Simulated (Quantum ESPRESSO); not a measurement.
# NbRu (P1) in Quantum ESPRESSO: relaxation of the atoms with PBEsol

Aim: the relaxation of the atoms of NbRu with PBEsol.

All numbers are computed with Quantum ESPRESSO 7.5; they aren't measurements. Logs are shortened: lines on timing, memory, paths and dates and some standing lists are left out, and cuts for length are marked.

### 1 Starting point

The typed cell holds 2 atoms: a = 2.847 Å, b = 2.847 Å, c = 4.237 Å, α = 90.16°, β = 90.16°, γ = 70.21°.

The cell comes from a database or a generator and needn't be the stable form of this composition.

### 2 Relaxation of the atoms, PBEsol

The input, pw.in:

```
&CONTROL
  calculation = 'relax'
  prefix = 'pwscf'
  outdir = './tmp'
  pseudo_dir = './pseudo'
  tprnfor = .true.
  disk_io = 'low'
  nstep = 40
  forc_conv_thr = 0.0004
  etot_conv_thr = 1d-05
/
&SYSTEM
  ibrav = 0
  nat = 2
  ntyp = 2
  ecutwfc = 88
  nbnd = 22
  input_dft = 'pbesol'
  occupations = 'smearing'
  smearing = 'mp'
  degauss = 0.01469973
/
&ELECTRONS
  conv_thr = 4d-10
  electron_maxstep = 120
  mixing_beta = 0.5
/
&IONS
  ion_dynamics = 'bfgs'
/
ATOMIC_SPECIES
Nb    92.9064 Nb.upf
Ru   101.0700 Ru.upf
CELL_PARAMETERS angstrom
   2.3289332500   -1.6371250000    0.0000000000
   2.3289332500    1.6371250000    0.0000000000
  -0.0144865700    0.0000000000    4.2370870200
ATOMIC_POSITIONS crystal
Nb     0.0123627700    0.0012259400    0.9919664100
Ru     0.4876372300    0.4987740600    0.5080335900
K_POINTS automatic
6 6 3 0 0 0
```

Potentials or basis: PseudoDojo 0.4.1 SR LDA standard.

Command:

```console
> OMP_NUM_THREADS=1 pw.x -in pw.in > pw.out
```

pw.out:

```text
This program is part of the open-source Quantum ESPRESSO suite
     for quantum simulation of materials; please cite
         "P. Giannozzi et al., J. Phys.:Condens. Matter 21 395502 (2009);
         "P. Giannozzi et al., J. Phys.:Condens. Matter 29 465901 (2017);
         "P. Giannozzi et al., J. Chem. Phys. 152 154105 (2020);
     in publications or presentations arising from this work. More details at

     IMPORTANT: XC functional enforced from input :
     Exchange-correlation= PBESOL
                           (   1   4  10   8   0   0   0)
     Any further DFT definition will be discarded
     Please, verify this is what you really want

     G-vector sticks info
     --------------------
     sticks:   dense  smooth     PW     G-vecs:    dense   smooth      PW
     Sum         761     761    229                24253    24253    3993

     Using Slab Decomposition

     bravais-lattice index     =            0
     lattice parameter (alat)  =       5.3796  a.u.
     unit-cell volume          =     218.0383 (a.u.)^3
     number of atoms/cell      =            2
     number of atomic types    =            2
     number of electrons       =        29.00
     number of Kohn-Sham states=           22
     kinetic-energy cutoff     =      88.0000  Ry
     charge density cutoff     =     352.0000  Ry
     scf convergence threshold =      4.0E-10
     mixing beta               =       0.5000
     number of iterations used =            8  plain     mixing
     energy convergence thresh.=      1.0E-05
     force convergence thresh. =      4.0E-04
     Exchange-correlation= PBESOL
                           (   1   4  10   8   0   0   0)
     nstep                     =           40

     celldm(1)=   5.379619  celldm(2)=   0.000000  celldm(3)=   0.000000
     celldm(4)=   0.000000  celldm(5)=   0.000000  celldm(6)=   0.000000

     crystal axes: (cart. coord. in units of alat)
               a(1) = (   0.818096  -0.575081   0.000000 )
               a(2) = (   0.818096   0.575081   0.000000 )
               a(3) = (  -0.005089   0.000000   1.488383 )

     reciprocal axes: (cart. coord. in units 2 pi/alat)
               b(1) = (  0.611175 -0.869442  0.002090 )
               b(2) = (  0.611175  0.869442  0.002090 )
               b(3) = ( -0.000000  0.000000  0.671870 )

     PseudoPot. # 1 for Nb read from file:
     Nb.upf
     Pseudo is Norm-conserving + core correction, Zval = 13.0
     Generated using ONCVPSP code by D. R. Hamann
     Using radial grid of 1640 points,  6 beta functions with:
                l(1) =   0
                l(2) =   0
                l(3) =   1
                l(4) =   1
                l(5) =   2
                l(6) =   2

     PseudoPot. # 2 for Ru read from file:
     Ru.upf
     Pseudo is Norm-conserving + core correction, Zval = 16.0
     Generated using ONCVPSP code by D. R. Hamann
     Using radial grid of 1548 points,  6 beta functions with:
                l(1) =   0
                l(2) =   0
                l(3) =   1
                l(4) =   1
                l(5) =   2
                l(6) =   2

     atomic species   valence    mass     pseudopotential
     Nb               13.00    92.90640     Nb( 1.00)
     Ru               16.00   101.07000     Ru( 1.00)

     No symmetry found

   Cartesian axes

     site n.     atom                  positions (alat units)
         1        Nb     tau(   1) = (   0.0060690  -0.0064046   1.4764262  )
         2        Ru     tau(   2) = (   0.8043941   0.0064046   0.7561487  )

     number of k points=    56  Methfessel-Paxton smearing, width (Ry)=  0.0147
                       cart. coord. in units 2pi/alat
        k(    1) = (   0.0000000   0.0000000   0.0000000), wk =   0.0185185
        k(    2) = (   0.0000000   0.0000000   0.2239567), wk =   0.0370370
        k(    3) = (   0.1018625   0.1449071   0.0003483), wk =   0.0370370
        k(    4) = (   0.1018625   0.1449071   0.2243049), wk =   0.0370370
        k(    5) = (   0.1018625   0.1449071  -0.2236084), wk =   0.0370370
        k(    6) = (   0.2037250   0.2898141   0.0006965), wk =   0.0370370
[... 48 lines left out ...]
        k(   55) = (   0.1018625  -0.7245353   0.2243049), wk =   0.0370370
        k(   56) = (  -0.0000000  -0.5796282  -0.2239567), wk =   0.0370370

     Dense  grid:    24253 G-vectors     FFT dimensions: (  36,  36,  48)

     Initial potential from superposition of free atoms

     starting charge      28.9976, renormalised to      29.0000
     Starting wfcs are   20 randomized atomic wfcs +    2 random wfcs

     Self-consistent Calculation

     iteration #  1     ecut=    88.00 Ry     beta= 0.50
     Davidson diagonalization with overlap
     ethr =  1.00E-02,  avg # of iterations =  3.2

     Threshold (ethr) on eigenvalues was too large:
     Diagonalizing with lowered threshold

     Davidson diagonalization with overlap
     ethr =  7.11E-04,  avg # of iterations =  1.0

     total energy              =    -326.98845107 Ry
     estimated scf accuracy    <       0.21369644 Ry

     iteration #  2     ecut=    88.00 Ry     beta= 0.50
     Davidson diagonalization with overlap
     ethr =  7.37E-04,  avg # of iterations =  2.0

     total energy              =    -326.97597402 Ry
     estimated scf accuracy    <       0.13087771 Ry

     iteration #  3     ecut=    88.00 Ry     beta= 0.50
     Davidson diagonalization with overlap
     ethr =  4.51E-04,  avg # of iterations =  2.0

     total energy              =    -326.97234611 Ry
     estimated scf accuracy    <       0.66704337 Ry
[... 36 lines left out ...]
     iteration #  9     ecut=    88.00 Ry     beta= 0.50
     Davidson diagonalization with overlap
     ethr =  8.75E-11,  avg # of iterations =  2.2

     total energy              =    -327.02502871 Ry
     estimated scf accuracy    <          2.6E-09 Ry

     iteration # 10     ecut=    88.00 Ry     beta= 0.50
     Davidson diagonalization with overlap
     ethr =  8.96E-12,  avg # of iterations =  2.0

     total energy              =    -327.02502871 Ry
     estimated scf accuracy    <          4.9E-10 Ry

[... 79 further cycles ...]
     iteration #  5     ecut=    88.00 Ry     beta= 0.50
     Davidson diagonalization with overlap
     ethr =  2.05E-11,  avg # of iterations =  1.0

     total energy              =    -327.02702533 Ry
     estimated scf accuracy    <          3.7E-11 Ry

     iteration #  6     ecut=    88.00 Ry     beta= 0.50
     Davidson diagonalization with overlap
     ethr =  1.29E-13,  avg # of iterations =  2.2

     total energy              =    -327.02702533 Ry
     estimated scf accuracy    <          4.7E-12 Ry

     iteration #  7     ecut=    88.00 Ry     beta= 0.50
     Davidson diagonalization with overlap
     ethr =  1.00E-13,  avg # of iterations =  1.0

     End of self-consistent calculation

          k = 0.0000 0.0000 0.0000 (  3007 PWs)   bands (ev):

   -52.5677 -35.0623 -22.6643 -22.5366 -22.3174 -11.1804 -10.6284 -10.4632
    12.9313  14.8276  16.4787  17.5343  18.4043  19.3787  19.8058  20.7061
    22.5174  22.7853  22.9721  25.0166  31.3532  32.2244

          k = 0.0000 0.0000 0.2240 (  3018 PWs)   bands (ev):

   -52.5675 -35.0662 -22.6432 -22.5348 -22.3173 -11.2400 -10.6402 -10.4626
    14.1209  15.2817  16.8494  18.5352  18.6384  18.7696  19.1856  19.6978
    20.6201  22.1896  22.7373  22.7791  32.9922  34.7036

          k = 0.1019 0.1449 0.0003 (  3031 PWs)   bands (ev):

   -52.5596 -35.0309 -22.6505 -22.5810 -22.3583 -11.1636 -10.8396 -10.5383
    13.7100  15.4525  16.6402  17.5200  18.3602  19.2080  19.6127  20.7805
    20.8525  22.6868  23.1835  27.0045  31.2396  32.2509
[... 307 lines left out ...]
          k = 0.1019-0.7245 0.2243 (  3048 PWs)   bands (ev):

   -52.5176 -34.8683 -22.7228 -22.6354 -22.5897 -11.5324 -11.0889 -11.0318
    15.8581  16.1515  16.3147  17.1746  17.8296  19.1513  20.5128  21.4104
    22.2954  23.5495  25.9654  27.6368  30.0754  30.5339

          k =-0.0000-0.5796-0.2240 (  3047 PWs)   bands (ev):

   -52.5224 -34.8844 -22.7161 -22.6097 -22.6006 -11.3471 -11.1869 -11.0396
    16.1677  16.3497  16.6416  17.2809  17.5791  18.6295  20.9433  21.0815
    22.3922  22.9372  26.6377  29.0814  29.1648  29.8073

     the Fermi energy is    19.9977 ev

!    total energy              =    -327.02702533 Ry
     estimated scf accuracy    <          5.5E-13 Ry
     smearing contrib. (-TS)   =      -0.00027868 Ry
     internal energy E=F+TS    =    -327.02674665 Ry

     The total energy is F=E-TS. E is the sum of the following terms:
     one-electron contribution =     -59.77067756 Ry
     hartree contribution      =      48.15591378 Ry
     xc contribution           =     -60.11337328 Ry
     ewald contribution        =    -255.29860959 Ry

     convergence has been achieved in   7 iterations

     Forces acting on atoms (cartesian axes, Ry/au):

     atom    1 type  1   force =     0.00021485    0.00043385    0.00015751
     atom    2 type  2   force =    -0.00021485   -0.00043385   -0.00015751

     Total force =     0.000720     Total SCF correction =     0.000003
     Energy error            =      2.2E-06 Ry
     Gradient error          =      4.3E-04 Ry/Bohr

     number of scf cycles    =  12
     number of bfgs steps    =  11

     energy             old  =    -327.0270231013 Ry
     energy             new  =    -327.0270253278 Ry

     CASE: energy            _new < energy            _old

     new trust radius        =       0.0034028365 bohr
     new conv_thr            =            4.0E-12 Ry

ATOMIC_POSITIONS (crystal)
Nb               0.0014858311       -0.0017500440        0.9999517186
Ru               0.4985141689        0.5017500440        0.5000482814

     NEW-OLD atomic charge density approx. for the potential

     Self-consistent Calculation

     iteration #  1     ecut=    88.00 Ry     beta= 0.50
     Davidson diagonalization with overlap
     ethr =  1.00E-06,  avg # of iterations =  3.0

     Threshold (ethr) on eigenvalues was too large:
     Diagonalizing with lowered threshold

     Davidson diagonalization with overlap
     ethr =  3.51E-09,  avg # of iterations =  3.1

     total energy              =    -327.02702803 Ry
     estimated scf accuracy    <       0.00000083 Ry

     iteration #  2     ecut=    88.00 Ry     beta= 0.50
     Davidson diagonalization with overlap
     ethr =  2.86E-09,  avg # of iterations =  1.0

     total energy              =    -327.02702803 Ry
     estimated scf accuracy    <       0.00000019 Ry

     iteration #  3     ecut=    88.00 Ry     beta= 0.50
     Davidson diagonalization with overlap
     ethr =  6.55E-10,  avg # of iterations =  1.0

     total energy              =    -327.02702801 Ry
     estimated scf accuracy    <       0.00000026 Ry
[... 12 lines left out ...]
     total energy              =    -327.02702804 Ry
     estimated scf accuracy    <          1.7E-10 Ry

     iteration #  6     ecut=    88.00 Ry     beta= 0.50
     Davidson diagonalization with overlap
     ethr =  6.00E-13,  avg # of iterations =  2.0

     total energy              =    -327.02702804 Ry
     estimated scf accuracy    <          1.4E-11 Ry

     iteration #  7     ecut=    88.00 Ry     beta= 0.50
     Davidson diagonalization with overlap
     ethr =  1.00E-13,  avg # of iterations =  1.1

     End of self-consistent calculation

          k = 0.0000 0.0000 0.0000 (  3007 PWs)   bands (ev):

   -52.5676 -35.0624 -22.6641 -22.5367 -22.3174 -11.1805 -10.6285 -10.4633
    12.9313  14.8275  16.4786  17.5341  18.4044  19.3789  19.8059  20.7063
    22.5174  22.7854  22.9722  25.0171  31.3528  32.2243

          k = 0.0000 0.0000 0.2240 (  3018 PWs)   bands (ev):

   -52.5674 -35.0663 -22.6431 -22.5349 -22.3172 -11.2402 -10.6402 -10.4627
    14.1209  15.2818  16.8494  18.5358  18.6381  18.7703  19.1855  19.6973
    20.6200  22.1898  22.7371  22.7782  32.9928  34.7037

          k = 0.1019 0.1449 0.0003 (  3031 PWs)   bands (ev):

   -52.5596 -35.0310 -22.6503 -22.5810 -22.3582 -11.1638 -10.8397 -10.5384
    13.7099  15.4523  16.6401  17.5199  18.3603  19.2083  19.6129  20.7804
    20.8527  22.6869  23.1836  27.0049  31.2393  32.2507
[... 307 lines left out ...]
          k = 0.1019-0.7245 0.2243 (  3048 PWs)   bands (ev):

   -52.5176 -34.8684 -22.7229 -22.6354 -22.5895 -11.5324 -11.0890 -11.0319
    15.8582  16.1522  16.3142  17.1744  17.8295  19.1520  20.5125  21.4101
    22.2951  23.5494  25.9653  27.6368  30.0758  30.5341

          k =-0.0000-0.5796-0.2240 (  3047 PWs)   bands (ev):

   -52.5223 -34.8845 -22.7162 -22.6097 -22.6004 -11.3471 -11.1870 -11.0397
    16.1682  16.3497  16.6412  17.2809  17.5794  18.6294  20.9431  21.0815
    22.3922  22.9369  26.6379  29.0813  29.1649  29.8075

     the Fermi energy is    19.9976 ev

!    total energy              =    -327.02702804 Ry
     estimated scf accuracy    <          1.0E-12 Ry
     smearing contrib. (-TS)   =      -0.00027892 Ry
     internal energy E=F+TS    =    -327.02674912 Ry

     The total energy is F=E-TS. E is the sum of the following terms:
     one-electron contribution =     -59.76939983 Ry
     hartree contribution      =      48.15525923 Ry
     xc contribution           =     -60.11333546 Ry
     ewald contribution        =    -255.29927306 Ry

     convergence has been achieved in   7 iterations

     Forces acting on atoms (cartesian axes, Ry/au):

     atom    1 type  1   force =     0.00016336    0.00032126    0.00013815
     atom    2 type  2   force =    -0.00016336   -0.00032126   -0.00013815

     Total force =     0.000546     Total SCF correction =     0.000003
     Energy error            =      2.7E-06 Ry
     Gradient error          =      3.2E-04 Ry/Bohr

     bfgs converged in  13 scf cycles and  12 bfgs steps
     (criteria: energy <  1.0E-05 Ry, force <  4.0E-04 Ry/Bohr)

     End of BFGS Geometry Optimization

     Final energy             =    -327.0270280360 Ry

Begin final coordinates

ATOMIC_POSITIONS (crystal)
Nb               0.0014858311       -0.0017500440        0.9999517186
Ru               0.4985141689        0.5017500440        0.5000482814
End final coordinates

=------------------------------------------------------------------------------=
   JOB DONE.
=------------------------------------------------------------------------------=
```

Wall time 11 min (1 thread of Intel Xeon Platinum 8259CL at 2.50GHz (Skylake/Cascade Lake), shared host); peak memory 0.1 GiB.

What came out:

- Free energy: -4449.4294 eV
- Energy gained by relaxing: 13.6 meV/atom
- Ionic steps: 13
- Largest force after relaxing: 0.010 eV/Å
- Band gap on the k mesh: none (metal or under the smearing width)

Forces in eV/Å, atoms in the order of the input:
```
Nb   0.004  0.008  0.004
Ru  -0.004 -0.008 -0.004
```

The path:
| step | energy change (eV) | largest force (eV/Å) |
| --- | --- | --- |
| 1 | 0.0000 | 0.6249 |
| 2 | -0.0134 | 0.4209 |
| 3 | -0.0223 | 0.2157 |
| 4 | -0.0257 | 0.1013 |
| 5 | -0.0261 | 0.0892 |
| 6 | -0.0265 | 0.0684 |
| 7 | -0.0270 | 0.0342 |
| 8 | -0.0271 | 0.0172 |
| 9 | -0.0271 | 0.0168 |
| 10 | -0.0271 | 0.0162 |
| 11 | -0.0271 | 0.0151 |
| 12 | -0.0272 | 0.0131 |
| 13 | -0.0272 | 0.0099 |

Final structure:
```
Nb Ru
1.0
     2.32893   -1.63712    0.00000
     2.32893    1.63712    0.00000
    -0.01449    0.00000    4.23709
Nb Ru
1 1
Cartesian
  -0.0151 -0.0053 4.2369
  2.3223 0.0053 2.1187
```

Caveat: the k mesh is coarse (spacing up to 0.49 Å⁻¹), so the values aren't converged; the potentials were made for another functional, which shifts forces and pressure.
